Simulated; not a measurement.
## What a change of settings does to a run on LiIn

The cell is COD entry 1539527, as deposited and not checked against the literature; nothing was relaxed. It is an old determination, and later ones may differ. The listed cell was then made from it by scaling, straining or moving an atom.

First run: DFT, PBE, all-electron LAPW, scalar-relativistic.

Command: `dft run input.yaml --threads 1 --pin off --max-ram 4096MiB --backend cpu --events-out ev --progress --plain --runs-dir out` The run took 39 s on 1 thread of Intel(R) Xeon(R) Processor @ 2.70GHz (shared host), peak memory 0.62 GiB.

```yaml
crystal:
  lattice:
    - [-0.050895, 3.3675525, 3.3675525]
    - [3.3675525, -0.050895, 3.3675525]
    - [3.3675525, 3.3675525, -0.050895]
  atoms:
    - { symbol: Li, position: [0.0, 0.0, 0.0] }
    - { symbol: Li, position: [0.25, 0.25, 0.25] }
    - { symbol: In, position: [0.5, 0.5, 0.5] }
    - { symbol: In, position: [0.75, 0.75, 0.75] }
kpoints:
  mp_grid: { grid: [9, 9, 9] }
scf:
  occupations: { method: fermi_dirac, width: 0.03 }
hamiltonian:
  xc: pbe
  pseudopotentials: { kind: all_electron, lapw: { basis_error: 0.001 } }
output:
  forces: true
  stress: true
  eigenvalues: true
```

Result: converged; pressure 1.87 GPa; largest force 0.096 eV/Å; no gap on the k mesh; 9 SCF iterations.

No spin–orbit coupling, which matters for the heavy atoms here.

A second input differs as follows:

```diff
@@ -13,6 +13,7 @@
 scf:
   occupations: { method: fermi_dirac, width: 0.03 }
+  max_iter: 60
 hamiltonian:
-  xc: pbe
+  xc: b3-lyp
   pseudopotentials: { kind: all_electron, lapw: { basis_error: 0.001 } }
 output:
```

Problem. What is wrong with it, and what does the program do?

Solution. The fault is an unknown functional. The run refused before any iteration. The log ends:
```
Error: YAML parse error: error: line 17 column 7: hamiltonian.xc: unknown variant `b3-lyp`, expected one of `lda`, `lda-pw`, `pw92`, `pbe`, `pbesol`, `rpbe`, `revpbe`, `blyp`, `pbe0`, `revpbe0`, `b3lyp`, `b3lyp5`, `hse06`, `wpbeh`, `hiss`, `lc_wpbe`, `cam_b3lyp`, `hf`, `r2scan`, `r2scanh`, `r2scan0`, `r2scan50`
  --> <input>:17:7
   |
15 |   max_iter: 60
16 | hamiltonian:
17 |   xc: b3-lyp
   |       ^ hamiltonian.xc: unknown variant `b3-lyp`, expected one of `lda`, `lda-pw`, `pw92`, `pbe`, `pbesol`, `rpbe`, `revpbe`, `blyp`, `pbe0`, `revpbe0`, `b3lyp`, `b3lyp5`, `hse06`, `wpbeh`, `hiss`, `lc_wpbe`, `cam_b3lyp`, `hf`, `r2scan`, `r2scanh`, `r2scan0`, `r2scan50`
18 |   pseudopotentials: { kind: all_electron, lapw: { basis_error: 0.001 } …
19 | output:
   |
```
